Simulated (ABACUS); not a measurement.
# BaVO3 (Pm-3m) in ABACUS: reference runs

Aim: a first look at BaVO3 with PBE, on the cell as given and on a disturbed one.

Everything below comes from runs of ABACUS 3.10.1. Logs are shortened: lines on timing, memory, paths and dates and some standing lists are left out, and cuts for length are marked.

### 1 The crystal as given

The structure is cubic, space group Pm-3m (No. 221). The conventional cell has a = 3.982 Å, b = 3.982 Å, c = 3.982 Å, α = 90.00°, β = 90.00°, γ = 90.00°. Ba (site symmetry m-3m) is surrounded by 12 O at 2.82 Å. Around V (site symmetry m-3m) lie 6 O at 1.99 Å. Around O (site symmetry 4/mmm) lie 2 V at 1.99 Å.

The cell comes from a database or a generator and needn't be the stable form of this composition.

### 2 Single point, PBE, collinear spin, ferromagnetic start

File INPUT:

```
INPUT_PARAMETERS
suffix              BaVO3
calculation         scf
basis_type          pw
pseudo_dir          ./
symmetry            1
dft_functional      pbe
ecutwfc             84
pseudo_rcut         10
nspin               2
nbands              27
ks_solver           dav
smearing_method     fd
smearing_sigma      0.00367493
scf_thr             1e-08
scf_nmax            100
mixing_type         broyden
mixing_beta         0.4
cal_force           1
cal_stress          1
kpar                4
```

File STRU:

```
ATOMIC_SPECIES
Ba 137.3270 Ba.upf
V 50.9415 V.upf
O 15.9990 O.upf

LATTICE_CONSTANT
1.8897261246

LATTICE_VECTORS
3.9824850000 0.0000000000 0.0000000000
0.0000000000 3.9824850000 0.0000000000
0.0000000000 0.0000000000 3.9824850000

ATOMIC_POSITIONS
Direct

Ba
0.0
1
0.0000000000 0.0000000000 0.0000000000 1 1 1 mag 0

V
0.0
1
0.5000000000 0.5000000000 0.5000000000 1 1 1 mag 2

O
0.0
3
0.5000000000 0.5000000000 0.0000000000 1 1 1 mag 0
0.0000000000 0.5000000000 0.5000000000 1 1 1 mag 0
0.5000000000 0.0000000000 0.5000000000 1 1 1 mag 0
```

File KPT:

```
K_POINTS
0
Gamma
7 7 7 0 0 0
```

Potentials or basis: PseudoDojo NC SR 0.4.1 PBE standard, plane waves.

Run with:

```
> OMP_NUM_THREADS=1 mpirun -np 4 abacus > log
```

running log:

```text
ABACUS v3.10.1

               Atomic-orbital Based Ab-initio Computation at UStc

 ------------------------------------------------------------------------------------

 READING GENERAL INFORMATION
                           global_out_dir = OUT.BaVO3/
                           global_in_card = INPUT
                               pseudo_dir = ./
                              orbital_dir =
                                    DSIZE = 4
                                    GSIZE = 1

 READING UNITCELL INFORMATION
                                    ntype = 3
                  lattice constant (Bohr) = 1.88973
              lattice constant (Angstrom) = 1

 READING ATOM TYPE 1
                               atom label = Ba
                      L=0, number of zeta = 1
                      L=1, number of zeta = 1
                      L=2, number of zeta = 1
             number of atom for this type = 1
               magnetization of element 1 = 0

 READING ATOM TYPE 2
                               atom label = V
                      L=0, number of zeta = 1
                      L=1, number of zeta = 1
                      L=2, number of zeta = 1
             number of atom for this type = 1
               magnetization of element 2 = 2

 READING ATOM TYPE 3
                               atom label = O
                      L=0, number of zeta = 1
                      L=1, number of zeta = 1
                      L=2, number of zeta = 1
             number of atom for this type = 3
               magnetization of element 3 = 0

                        TOTAL ATOM NUMBER = 5
DIRECT COORDINATES
    atom                   x                   y                   z     mag                  vx                  vy                  vz
taud_Ba1            0.0000000000        0.0000000000        0.0000000000  0.0000        0.0000000000        0.0000000000        0.0000000000
taud_V1            0.5000000000        0.5000000000        0.5000000000  2.0000        0.0000000000        0.0000000000        0.0000000000
taud_O1            0.5000000000        0.5000000000        0.0000000000  0.0000        0.0000000000        0.0000000000        0.0000000000
taud_O2            0.0000000000        0.5000000000        0.5000000000  0.0000        0.0000000000        0.0000000000        0.0000000000
taud_O3            0.5000000000        0.0000000000        0.5000000000  0.0000        0.0000000000        0.0000000000        0.0000000000

                          Volume (Bohr^3) = 426.245
                             Volume (A^3) = 63.1629

 Lattice vectors: (Cartesian coordinate: in unit of a_0)
             +3.98249                  +0                  +0
                   +0            +3.98249                  +0
                   +0                  +0            +3.98249
 Reciprocal vectors: (Cartesian coordinate: in unit of 2 pi/a_0)
              +0.2511                  -0                  +0
                   -0             +0.2511                  -0
                   +0                  -0             +0.2511
 The esolver type has been set to : ksdft_pw

                PAO radial cut off (Bohr) = 10

 Read in pseudopotential file is Ba.upf
                     pseudopotential type = NC
          exchange-correlation functional = PBE
                 nonlocal core correction = 1
                        valence electrons = 10
                                     lmax = 2
                           number of zeta = 3
[... 7 lines left out ...]
                PAO radial cut off (Bohr) = 10

 Read in pseudopotential file is V.upf
                     pseudopotential type = NC
          exchange-correlation functional = PBE
                 nonlocal core correction = 1
                        valence electrons = 13
                                     lmax = 2
                           number of zeta = 4
                     number of projectors = 6
                           L of projector = 0
[... 5 lines left out ...]
                PAO radial cut off (Bohr) = 10

 Read in pseudopotential file is O.upf
                     pseudopotential type = NC
          exchange-correlation functional = PBE
                 nonlocal core correction = 1
                        valence electrons = 6
                                     lmax = 2
                           number of zeta = 2
                     number of projectors = 5
                           L of projector = 0
                           L of projector = 0
                           L of projector = 1
                           L of projector = 1
                           L of projector = 2
     initial pseudo atomic orbital number = 27
 The readin total magnetization is 2

 SETUP THE ELECTRONS NUMBER
            electron number of element Ba = 10
      total electron number of element Ba = 10
             electron number of element V = 13
       total electron number of element V = 13
             electron number of element O = 6
       total electron number of element O = 18
            AUTOSET number of electrons:  = 41
                           occupied bands = 21
                                   NBANDS = 27
                                   NLOCAL = 45

%%%%%%%%%%%%%%%%%%%%%%%%%%%%%%%%%%%%%%%%%%%%%%%%%%%%%%%%%%%%%%%%%%%%%%%%%%%%%%%%%%%%%%%%%%%%%%%%%%%%%%%%%%
 Warning: the number of valence electrons in pseudopotential > 2 for Ba: [Xe] 6s2
 Warning: the number of valence electrons in pseudopotential > 5 for V: [Ar] 3d3 4s2
 Pseudopotentials with additional electrons can yield (more) accurate outcomes, but may be less efficient.
 If you're confident that your chosen pseudopotential is appropriate, you can safely ignore this warning.
%%%%%%%%%%%%%%%%%%%%%%%%%%%%%%%%%%%%%%%%%%%%%%%%%%%%%%%%%%%%%%%%%%%%%%%%%%%%%%%%%%%%%%%%%%%%%%%%%%%%%%%%%%

 SETUP THE PLANE WAVE BASIS
 energy cutoff for charge/potential (unit:Ry) = 336
            fft grid for charge/potential = [ 45, 45, 45 ]
                        fft grid division = [ 1, 1, 1 ]
        big fft grid for charge/potential = [ 45, 45, 45 ]
                                     nbxx = 91125
                                     nrxx = 91125

 SETUP PLANE WAVES FOR CHARGE/POTENTIAL
[... 35 lines left out ...]

(for optimal symmetric configuration:)
                             BRAVAIS TYPE = 1
                     BRAVAIS LATTICE NAME = 01. Cubic P (simple)
                                    ibrav = 1
                                    IBRAV = 1
                                  BRAVAIS = SIMPLE CUBIC
                       LATTICE CONSTANT A = 3.98249
Original cell was already a primitive cell.
                        ROTATION MATRICES = 48
              PURE POINT GROUP OPERATIONS = 48
                   SPACE GROUP OPERATIONS = 48
                              POINT GROUP = O_h
               POINT GROUP IN SPACE GROUP = O_h

 SETUP K-POINTS
                                    nspin = 2
                   Input type of k points = Monkhorst-Pack(Gamma)
                                   nkstot = 343
                       right hand lattice = 1
(for reciprocal lattice: )
                             BRAVAIS TYPE = 1
                     BRAVAIS LATTICE NAME = 01. Cubic P (simple)
                                    ibrav = 1
                       right hand lattice = 1
(for k-lattice: )
                             BRAVAIS TYPE = 1
                     BRAVAIS LATTICE NAME = 01. Cubic P (simple)
                                    ibrav = 1
                       right hand lattice = 1
                        ROTATION MATRICES = 48
                               nkstot_ibz = 20
K-POINTS REDUCTION ACCORDING TO SYMMETRY
     IBZ    DIRECT_X    DIRECT_Y    DIRECT_Z  WEIGHT  ibz2bz
       1  0.00000000  0.00000000  0.00000000  0.0029       0
       2  0.14285714  0.00000000  0.00000000  0.0175       1
       3  0.28571429  0.00000000  0.00000000  0.0175       2
       4  0.42857143  0.00000000  0.00000000  0.0175       3
       5  0.14285714  0.14285714  0.00000000  0.0350       8
       6  0.28571429  0.14285714  0.00000000  0.0700       9
[... 12 lines left out ...]
      19  0.42857143  0.28571429  0.42857143  0.0700     122
      20  0.42857143  0.42857143  0.42857143  0.0233     171

                               nkstot now = 20
[... K-POINTS DIRECT COORDINATES: 20 rows ...]

           k-point number in this process = 5
       minimum distributed K point number = 5
[... stars of the k points ...]
                             nks(nspin=2) = 10
                          nkstot(nspin=2) = 40

[... K-POINTS CARTESIAN COORDINATES: 10 rows ...]

[... K-POINTS DIRECT COORDINATES: 10 rows ...]

 SETUP PLANE WAVES FOR WAVE FUNCTIONS
     energy cutoff for wavefunc (unit:Ry) = 84
              fft grid for wave functions = [ 45, 45, 45 ]
                    number of plane waves = 6235
                         number of sticks = 421

 PARALLEL PW FOR WAVE FUNCTIONS
     PROC   COLUMNS(POT)             PW
        1            421           6235
 --------------- sum -------------------
        1            421           6235

 SETUP NONLOCAL PSEUDOPOTENTIALS IN PLANE WAVE BASIS
 Ba non-local projectors:
 projector 1 L=0
 projector 2 L=0
 projector 3 L=1
 projector 4 L=1
 projector 5 L=2
 projector 6 L=2
 V non-local projectors:
 projector 1 L=0
 projector 2 L=0
 projector 3 L=1
 projector 4 L=1
 projector 5 L=2
 projector 6 L=2
 O non-local projectors:
 projector 1 L=0
 projector 2 L=0
 projector 3 L=1
 projector 4 L=1
 projector 5 L=2
      TOTAL NUMBER OF NONLOCAL PROJECTORS = 75

 Init Non-Local PseudoPotential table :
 Init Non-Local-Pseudopotential done.

                                     npwx = 5558

 Make real space PAO into reciprocal space.
       max mesh points in Pseudopotential = 1001
     dq(describe PAO in reciprocal space) = 0.01
                                    max q = 1104

 number of pseudo atomic orbitals for Ba is 3
WARNING: norm of atomic wavefunction # 3 of atomic type Ba is 0.995853, renormalized

 number of pseudo atomic orbitals for V is 4
WARNING: norm of atomic wavefunction # 3 of atomic type V is 0.999996, renormalized
WARNING: norm of atomic wavefunction # 4 of atomic type V is 0.999746, renormalized

 number of pseudo atomic orbitals for O is 2

 -------------------------------------------
 SELF-CONSISTENT
 -------------------------------------------
                                 init_chg = atomic

 PW ALGORITHM --------------- ION=   1  ELEC=   1--------------------------------

          total magnetism (Bohr mag/cell) = 0.999996
       absolute magnetism (Bohr mag/cell) = 1.10832
                        nelec for spin up = 21
                      nelec for spin down = 20
[... 225 lines left out ...]
 Density error is 3.20349427085e-09
                          Error Threshold = 2.63158259591e-11
----------------------------------------------------------
     Energy           Rydberg                 eV
----------------------------------------------------------
 E_KohnSham     -303.5210985769      -4129.6164038654
 E_KS(sigma->0) -303.5206510254      -4129.6103146143
 E_Harris       -303.5210092483      -4129.6151884873
 E_band         -12.6095215349       -171.5613419286
 E_one_elec     -92.5662100891       -1259.4278994773
 E_Hartree      70.7779349736        962.9832083139
 E_xc           -61.3444728614       -834.6343717221
 E_Ewald        -220.3874554968      -2998.5251624778
 E_entropy(-TS) -0.0008951031        -0.0121785022
 E_descf        0.0000000000         0.0000000000
 E_exx          0.0000000000         0.0000000000
 E_Fermi        0.8981561696         12.2200416011
----------------------------------------------------------

 charge density convergence is achieved
 final etot is -4129.6164039 eV
 EFERMI = 12.220041601 eV

 STATE ENERGY(eV) AND OCCUPATIONS    NSPIN == 2
SPIN UP :
 1/5 kpoint (Cartesian) = 0.0000 0.0000 0.0000 (5497 pws)
       1       -53.5844     0.00291545
       2       -27.3783     0.00291545
       3       -27.3783     0.00291545
       4       -27.3783     0.00291545
       5       -14.2197     0.00291545
       6       -6.54313     0.00291545
[... 135 lines left out ...]
      26        16.3587    3.94227e-38
      27        16.4635    4.85280e-39

SPIN DOWN :
 1/5 kpoint (Cartesian) = 0.0000 0.0000 0.0000 (5497 pws)
       1       -53.5806     0.00291545
       2       -27.3745     0.00291545
       3       -27.3745     0.00291545
       4       -27.3745     0.00291545
       5       -14.2197     0.00291545
       6       -6.54321     0.00291545
[... 19 lines left out ...]
      26        15.6801    2.57633e-33
      27        15.6801    2.57633e-33

[... levels at 4 further k points ...]

------------------------------------------------------------------------------------------
 TOTAL-FORCE (eV/Angstrom)
------------------------------------------------------------------------------------------
                       Ba1         0.0000000000         0.0000000000         0.0000000000
                        V1         0.0000000000         0.0000000000         0.0000000000
                        O1         0.0000000000         0.0000000000         0.0000000000
                        O2         0.0000000000         0.0000000000         0.0000000000
                        O3         0.0000000000         0.0000000000         0.0000000000
------------------------------------------------------------------------------------------

----------------------------------------------------------------
 TOTAL-STRESS (KBAR)
----------------------------------------------------------------
       -40.8548367640        -0.0000000000         0.0000000000
         0.0000000000       -40.8548367640         0.0000000000
         0.0000000000        -0.0000000000       -40.8548367640
----------------------------------------------------------------
 TOTAL-PRESSURE: -40.854837 KBAR

 --------------------------------------------
 !FINAL_ETOT_IS -4129.6164038654260366 eV
 --------------------------------------------
```

Run time: 49 s. Hardware: 4 MPI ranks of Intel Xeon Platinum 8259CL at 2.50GHz (Skylake/Cascade Lake), shared host; peak memory 0.64 GiB.

What came out:

```
Free energy            : -4129.6164 eV
Pressure               : -4.1 GPa
Band gap on the k mesh : none (metal or under the smearing width)
Net moment             : 0.00 μB per cell
Absolute moment        : 0.00 μB per cell
```

Caveat: this release of the barium file is off; semilocal functionals often make such compounds metallic where correlation or magnetic order opens a gap, which also shifts bond lengths. With open d or f shells a metallic result of PBE can be an artefact of self-interaction; +U or a hybrid may open a gap.

[end of part 1 of 2]
